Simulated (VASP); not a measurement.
# SnO2 (Cassiterite) (P4_2/mnm) in VASP: notebook

The runs below take SnO2 (Cassiterite) through single point, with LDA.

Program: VASP 6.6.1. These are calculated values, not measurements. Logs are shortened: lines on timing, memory, paths and dates and some standing lists are left out, and cuts for length are marked.

## 1. The crystal as given

The structure is tetragonal, space group P4_2/mnm (No. 136). Conventional cell: a = 4.738 Å, b = 4.738 Å, c = 3.187 Å, α = 90.00°, β = 90.00°, γ = 90.00°. Sn (site symmetry mmm) has 6 O at 2.05 to 2.06 Å as nearest neighbours. O (site symmetry m2m) has 3 Sn at 2.05 to 2.06 Å as nearest neighbours.

## 2. Single point, LDA

INCAR

```
SYSTEM = SnO2
PREC = Accurate
ENCUT = 400
EDIFF = 1E-6
ISMEAR = 0
SIGMA = 0.05
LREAL = .False.
LASPH = .True.
NELM = 100
ALGO = Normal
ISIF = 2
LWAVE = .False.
LCHARG = .False.
GGA = CA
NBANDS = 35
ADDGRID = .False.
```

KPOINTS

```
Automatic mesh
0
Gamma
  3 3 4
  0 0 0
```

POSCAR

```
SnO2
1.0
    4.7380000000      0.0000000000      0.0000000000
    0.0000000000      4.7380000000      0.0000000000
    0.0000000000      0.0000000000      3.1865000000
Sn O
2 4
Direct
    0.5000000000      0.5000000000      0.5000000000
    0.0000000000      0.0000000000      0.0000000000
    0.8071000000      0.1929000000      0.5000000000
    0.6929000000      0.6929000000      0.0000000000
    0.1929000000      0.8071000000      0.5000000000
    0.3071000000      0.3071000000      0.0000000000
```

Potentials or basis: VASP PAW LDA potentials, release 64 (Sn_d, O).

On the command line:

```sh
> cat potpaw_LDA.64/Sn_d/POTCAR potpaw_LDA.64/O/POTCAR > POTCAR
> mpirun -np 1 vasp_std > vasp.out
```

OUTCAR:

```text
SYSTEM = SnO2
   PREC = Accurate
   ENCUT = 400
   EDIFF = 1E-6
   ISMEAR = 0
   LREAL = .False.
   LASPH = .True.
   NELM = 100
   ISIF = 2
   GGA = CA

 Found      9 irreducible k-points:

 Following reciprocal coordinates:
            Coordinates               Weight
  0.000000  0.000000  0.000000      1.000000
  0.333333  0.000000  0.000000      4.000000
  0.333333  0.333333  0.000000      4.000000
  0.000000  0.000000  0.250000      2.000000
  0.333333  0.000000  0.250000      8.000000
  0.333333  0.333333  0.250000      8.000000
   k-points           NKPTS =      9   k-points in BZ     NKDIM =      9   number of bands    NBANDS=     35
   number of dos      NEDOS =    301   number of ions     NIONS =      6
   total plane-waves  NPLWV =  24576
   dimension x,y,z NGX =    32 NGY =   32 NGZ =   24
   dimension x,y,z NGXF=    64 NGYF=   64 NGZF=   48
   ions per type =               2   4
   NGX,Y,Z   is equivalent  to a cutoff of  11.23, 11.23, 12.52 a.u.
   NGXF,Y,Z  is equivalent  to a cutoff of  22.46, 22.46, 25.04 a.u.
 SYSTEM =  SnO2
   PREC   = accura    normal or accurate (medium, high low for compatibility)
   ISTART =      0    job   : 0-new  1-cont  2-samecut
   ICHARG =      2    charge: 1-file 2-atom 10-const
   ISPIN  =      1    spin polarized calculation?
   LNONCOLLINEAR =      F non collinear calculations
   LSORBIT =      F    spin-orbit coupling
   LASPH  =      T    aspherical Exc in radial PAW
   ENCUT  =  400.0 eV  29.40 Ry    5.42 a.u.   7.73  7.73  5.20*2*pi/ulx,y,z
   NELM   =    100;   NELMIN=  2; NELMDL= -5     # of ELM steps
   EDIFF  = 0.1E-05   stopping-criterion for ELM
   LREAL  =      F    real-space projection
   EDIFFG = 0.1E-04   stopping-criterion for IOM
   NSW    =      0    number of steps for IOM
   IBRION =     -1    ionic relax: 0-MD 1-quasi-New 2-CG
   NFREE  =      0    steps in history (QN), initial steepest desc. (CG)
   ISIF   =      2    stress and relaxation
   ISYM   =      2    0-nonsym 1-usesym 2-fastsym
   POTIM  = 0.5000    time-step for ionic-motion
   TEBEG  =    0.0;   TEEND  =   0.0 temperature during run
   PSTRESS=    0.0 pullay stress
   NELECT =      52.0000    total number of electrons
   NUPDOWN=      -1.0000    fix difference up-down
   EMIN   =  10.00;   EMAX   =-10.00  energy-range for DOS
   EFERMI =   0.00;   METHOD = LEGACY
   ISMEAR =     0;   SIGMA  =   0.05  broadening in eV -4-tet -1-fermi 0-gaus
   EFERMI_NEDOS =   21; number of points for ismear=-14 and -15
   IALGO  =     38    algorithm
   IMIX   =      4    mixing-type and parameters
     AMIX     =   0.40;   BMIX     =  1.00
     AMIX_MAG =   1.60;   BMIX_MAG =  1.00
  volume/ion in A,a.u.               =      11.92        80.45
  Fermi-wavevector in a.u.,A,eV,Ry     =   1.472000  2.781677 29.480903  2.166785
  Thomas-Fermi vector in A             =   2.587068
   LORBIT       =      0    0 simple, 1 ext, 2 COOP (PROOUT), +10 PAW based schemes
   GGA     = CA    functional components
   LHFCALC =     F    Hartree Fock is set to
   AEXX    =    0.0000 exact exchange contribution
   IVDW    =     0    specifies the selected vdW correction
   LEPSILON=     F    determine dielectric tensor
   LRPA    =     F    only Hartree local field effects (RPA)
 non-spin polarized calculation
 Gauss-broadening in eV      SIGMA  =   0.05
  energy-cutoff  :      400.00
  volume of cell :       71.53
 maximum number of plane-waves:      1310
 NGX is ok and might be reduce to    32
   NGX = 15   NGY = 15   NGZ = 11

 number of electron      51.9999984 magnetization

 Free energy of the ion-electron system (eV)
  ---------------------------------------------------
  ext. energy  EPLUGINS =         0.00000000
  ---------------------------------------------------
  free energy    TOTEN  =       -42.34102260 eV

  energy without entropy =      -42.34102260  energy(sigma->0) =      -42.34102260

 E-fermi :   6.1524     XC(G=0): -11.7982

 val. band max:        5.8636905981   @ k =   0.0000   0.0000   0.0000
 cond. band min:       7.0265858979   @ k =   0.0000   0.0000   0.0000
 fundamental gap:      1.1628952998
 Fermi energy:         6.1523923581

 k-point     1 :       0.0000    0.0000    0.0000
  band No.  band energies     occupation
      1     -15.1442      2.00000
      2     -14.3989      2.00000
      3     -14.1059      2.00000
      4     -14.0901      2.00000
      5     -14.0901      2.00000
      6     -13.9931      2.00000
      7     -13.9518      2.00000
      8     -13.8587      2.00000
      9     -13.8223      2.00000
     10     -13.8223      2.00000
     11     -12.9059      2.00000
     12     -10.9550      2.00000
     13     -10.9550      2.00000
     14      -9.1647      2.00000
     15      -2.3570      2.00000
     16       1.6953      2.00000
     17       1.6953      2.00000
     18       1.8005      2.00000
     19       2.6709      2.00000
     20       3.7438      2.00000
     21       3.8756      2.00000
     22       4.6016      2.00000
     23       4.6016      2.00000
     24       5.0495      2.00000
     25       5.0495      2.00000
     26       5.8637      2.00000
     27       7.0266      0.00000
     28      11.7919      0.00000
     29      11.9573      0.00000
     30      11.9573      0.00000
     31      15.9788      0.00000
     32      16.1808      0.00000
     33      17.7138      0.00000
     34      17.7138      0.00000
     35      18.2061      0.00000

 k-point     2 :       0.3333    0.0000    0.0000
  band No.  band energies     occupation
      1     -14.9819      2.00000
      2     -14.5938      2.00000
      3     -14.1032      2.00000
      4     -14.0843      2.00000
      5     -14.0841      2.00000
      6     -14.0783      2.00000
      7     -13.9259      2.00000
      8     -13.8790      2.00000
      9     -13.8296      2.00000
     10     -13.8294      2.00000
     11     -12.5487      2.00000
     12     -11.6153      2.00000
     13     -10.3771      2.00000
     14      -9.4519      2.00000
     15      -1.6449      2.00000
     16       0.2234      2.00000
     17       2.2096      2.00000
     18       2.2250      2.00000
     19       3.1541      2.00000
     20       3.2901      2.00000
     21       3.6057      2.00000
     22       4.1818      2.00000
     23       4.6161      2.00000
     24       4.6352      2.00000
     25       5.1172      2.00000
     26       5.3992      2.00000
     27       8.9556      0.00000
     28      11.0751      0.00000
     29      12.3959      0.00000
     30      12.5587      0.00000
     31      16.5801      0.00000
     32      16.9162      0.00000
     33      17.1859      0.00000
     34      17.8208      0.00000
     35      18.0991      0.00000

 k-point     3 :       0.3333    0.3333    0.0000
  band No.  band energies     occupation
      1     -14.9427      2.00000
      2     -14.7554      2.00000
      3     -14.0921      2.00000
      4     -14.0904      2.00000
      5     -14.0853      2.00000
      6     -14.0773      2.00000
      7     -13.9107      2.00000
      8     -13.8871      2.00000
      9     -13.8291      2.00000
     10     -13.8216      2.00000
     11     -12.1011      2.00000
     12     -11.0582      2.00000
     13     -11.0397      2.00000
     14      -9.9694      2.00000
     15      -0.8257      2.00000
     16       0.5124      2.00000
     17       1.7833      2.00000
     18       2.4664      2.00000
     19       2.8510      2.00000
     20       2.9549      2.00000
     21       3.5460      2.00000
     22       4.0800      2.00000
     23       4.5337      2.00000
     24       4.5928      2.00000
     25       4.9710      2.00000
     26       5.1482      2.00000
     27       9.8404      0.00000
     28      10.8297      0.00000
     29      12.8615      0.00000
     30      12.9744      0.00000
     31      16.3139      0.00000
     32      16.8543      0.00000
     33      17.7076      0.00000
     34      17.7582      0.00000
     35      17.9115      0.00000

 k-point     4 :       0.0000    0.0000    0.2500
  band No.  band energies     occupation
      1     -14.8680      2.00000
      2     -14.5436      2.00000
      3     -14.5436      2.00000
      4     -14.1463      2.00000
      5     -13.9980      2.00000
      6     -13.9966      2.00000
      7     -13.9277      2.00000
      8     -13.8859      2.00000
      9     -13.8859      2.00000
     10     -13.8620      2.00000
     11     -12.5293      2.00000
     12     -10.1517      2.00000
     13     -10.1517      2.00000
     14      -9.6587      2.00000
     15      -2.4018      2.00000
     16       1.1009      2.00000
     17       1.5202      2.00000
     18       2.1933      2.00000
     19       2.1933      2.00000
     20       2.9556      2.00000
     21       2.9556      2.00000
     22       3.0759      2.00000
     23       3.2862      2.00000
     24       4.9895      2.00000
     25       4.9895      2.00000
     26       5.3407      2.00000
     27       9.5912      0.00000
     28      12.6087      0.00000
     29      14.0547      0.00000
     30      14.0547      0.00000
     31      14.4258      0.00000
     32      17.3747      0.00000
     33      17.4068      0.00000
     34      17.4068      0.00000
     35      17.9158      0.00000

 k-point     5 :       0.3333    0.0000    0.2500
  band No.  band energies     occupation
      1     -14.8587      2.00000
      2     -14.7186      2.00000
      3     -14.3943      2.00000
      4     -14.1740      2.00000
      5     -13.9905      2.00000
      6     -13.9819      2.00000
      7     -13.9121      2.00000
      8     -13.8860      2.00000
      9     -13.8777      2.00000
     10     -13.8662      2.00000
     11     -12.1744      2.00000
     12     -11.1224      2.00000
     13      -9.8105      2.00000
     14      -9.4076      2.00000
     15      -1.6446      2.00000
     16       0.1821      2.00000
     17       0.7198      2.00000
     18       0.9629      2.00000
     19       2.5614      2.00000
     20       2.6884      2.00000
     21       3.6661      2.00000
     22       4.0561      2.00000
     23       4.1520      2.00000
     24       4.8550      2.00000
     25       4.9003      2.00000
     26       5.2624      2.00000
     27      10.4247      0.00000
     28      12.0935      0.00000
     29      14.2077      0.00000
     30      14.3118      0.00000
     31      14.7104      0.00000
     32      16.0539      0.00000
     33      17.6616      0.00000
     34      17.8500      0.00000
     35      18.0721      0.00000

 k-point     6 :       0.3333    0.3333    0.2500
  band No.  band energies     occupation
      1     -14.8001      2.00000
      2     -14.6186      2.00000
      3     -14.5521      2.00000
      4     -14.3093      2.00000
      5     -13.9891      2.00000
      6     -13.9734      2.00000
      7     -13.9030      2.00000
      8     -13.8872      2.00000
      9     -13.8829      2.00000
     10     -13.8750      2.00000
     11     -11.7149      2.00000
     12     -10.9104      2.00000
     13     -10.2360      2.00000
     14      -9.6655      2.00000
     15      -1.3396      2.00000
     16      -0.7515      2.00000
     17       1.3179      2.00000
     18       2.0773      2.00000
     19       2.1161      2.00000
     20       2.4429      2.00000
     21       3.0609      2.00000
     22       4.3695      2.00000
     23       4.3849      2.00000
     24       4.7298      2.00000
     25       4.9826      2.00000
     26       5.2700      2.00000
     27      10.6393      0.00000
     28      11.3961      0.00000
     29      14.4201      0.00000
     30      14.4740      0.00000
     31      14.9316      0.00000
     32      16.4207      0.00000
     33      16.7765      0.00000
     34      17.7948      0.00000
     35      18.1331      0.00000

 [... further k-points ...]

------------------------ aborting loop because EDIFF is reached ----------------------------------------

  FORCE on cell =-STRESS in cart. coord.  units (eV):
  Direction    XX          YY          ZZ          XY          YZ          ZX
  --------------------------------------------------------------------------------------
  -------------------------------------------------------------------------------------
  Total       -2.6109092     -2.6109092     -1.7348983     -0.0000000      0.0000000      0.0000000
  in kB      -58.4787805    -58.4787805    -38.8580118     -0.0000000      0.0000000      0.0000000
  external PRESSURE =     -51.9385243 kB  Pullay stress =       0.0000000 kB

 VOLUME and BASIS-vectors are now :
 -----------------------------------------------------------------------------
  energy-cutoff  :      400.00
  volume of cell :       71.53
      direct lattice vectors                 reciprocal lattice vectors
     4.738000000  0.000000000  0.000000000     0.211059519  0.000000000  0.000000000
     0.000000000  4.738000000  0.000000000     0.000000000  0.211059519  0.000000000
     0.000000000  0.000000000  3.186500000     0.000000000  0.000000000  0.313823945

 POSITION                                       TOTAL-FORCE (eV/Angst)
 -----------------------------------------------------------------------------------
      2.36900      2.36900      1.59325        -0.000000      0.000000      0.000000
      0.00000      0.00000      0.00000        -0.000000      0.000000      0.000000
      3.82404      0.91396      1.59325        -0.138249      0.138249     -0.000000
      3.28296      3.28296      0.00000         0.138249      0.138249     -0.000000
      0.91396      3.82404      1.59325         0.138249     -0.138249      0.000000
      1.45504      1.45504      0.00000        -0.138249     -0.138249      0.000000
 -----------------------------------------------------------------------------------
    total drift:                                0.000000     -0.000000     -0.000000

  FREE ENERGIE OF THE ION-ELECTRON SYSTEM (eV)
  ---------------------------------------------------
  free  energy   TOTEN  =       -42.3410225993 eV

  energy  without entropy=      -42.3410225993  energy(sigma->0) =      -42.34102260
```

Wall time 13 s (1 thread of Intel Xeon Platinum 8488C (Sapphire Rapids), shared host); peak memory 0.14 GiB.

These settings aren't checked as converged: the numbers below hold their error.

What came out:

* Free energy: -42.3410 eV
* Largest force: 0.196 eV/Å
* Band gap on the k mesh: 1.16 eV, direct

Caveat: the k mesh is coarse (spacing up to 0.49 Å⁻¹), so the values aren't converged; the cutoff is under 1.25 times the usual one of these potentials, so pressure, stress and relaxed cells hold a basis-set (Pulay) error; spin-orbit coupling is left out, which moves the levels of the heavy elements.

## 3. Single point, LDA

Changes to INCAR since step 2:

```diff
@@ -3,3 +3,3 @@
 ENCUT = 400
-EDIFF = 1E-6
+EDIFF = 1E-7
 ISMEAR = 0
@@ -7,3 +7,3 @@
 LREAL = .False.
-LASPH = .True.
+LASPH = .False.
 NELM = 100
```

KPOINTS is that of step 2.

POSCAR is that of step 2.

Potentials or basis: VASP PAW LDA potentials, release 64 (Sn_d, O).

On the command line:

```sh
> cat potpaw_LDA.64/Sn_d/POTCAR potpaw_LDA.64/O/POTCAR > POTCAR
> mpirun -np 1 vasp_std > vasp.out
```

Wall time 10 s (1 thread of Intel Xeon Platinum 8488C (Sapphire Rapids), shared host); peak memory 0.14 GiB.

These settings aren't checked as converged: the numbers below hold their error.

What came out:

```
Free energy            : -42.3411 eV
Largest force          : 0.195 eV/Å
Band gap on the k mesh : 1.16 eV, direct
```

Caveat: the k mesh is coarse (spacing up to 0.49 Å⁻¹), so the values aren't converged; the cutoff is under 1.25 times the usual one of these potentials, so pressure, stress and relaxed cells hold a basis-set (Pulay) error; spin-orbit coupling is left out, which moves the levels of the heavy elements.

## 4. Single point, LDA

Changes to INCAR since step 3:

```diff
@@ -2,3 +2,3 @@
 PREC = Accurate
-ENCUT = 400
+ENCUT = 250
 EDIFF = 1E-7
@@ -7,3 +7,3 @@
 LREAL = .False.
-LASPH = .False.
+LASPH = .True.
 NELM = 100
```

KPOINTS

```
Automatic mesh
0
Gamma
  4 4 6
  0 0 0
```

POSCAR is that of step 3.

On the command line:

```sh
> cat potpaw_LDA.64/Sn_d/POTCAR potpaw_LDA.64/O/POTCAR > POTCAR
> mpirun -np 1 vasp_std > vasp.out
```

Wall time 10 s (1 thread of Intel Xeon Platinum 8488C (Sapphire Rapids), shared host); peak memory 0.12 GiB.

The run converged, but a check on its numbers failed (symmetry, net force, bounds or a known fault of this set-up), so they aren't taken as properties of the crystal.

Caveat: the cutoff lies under the usual one of these potentials, so the numbers hold a large basis-set error; the pressure on the cell as given is tens of GPa; spin-orbit coupling is left out, which moves the levels of the heavy elements.

[end of part 1 of 2]
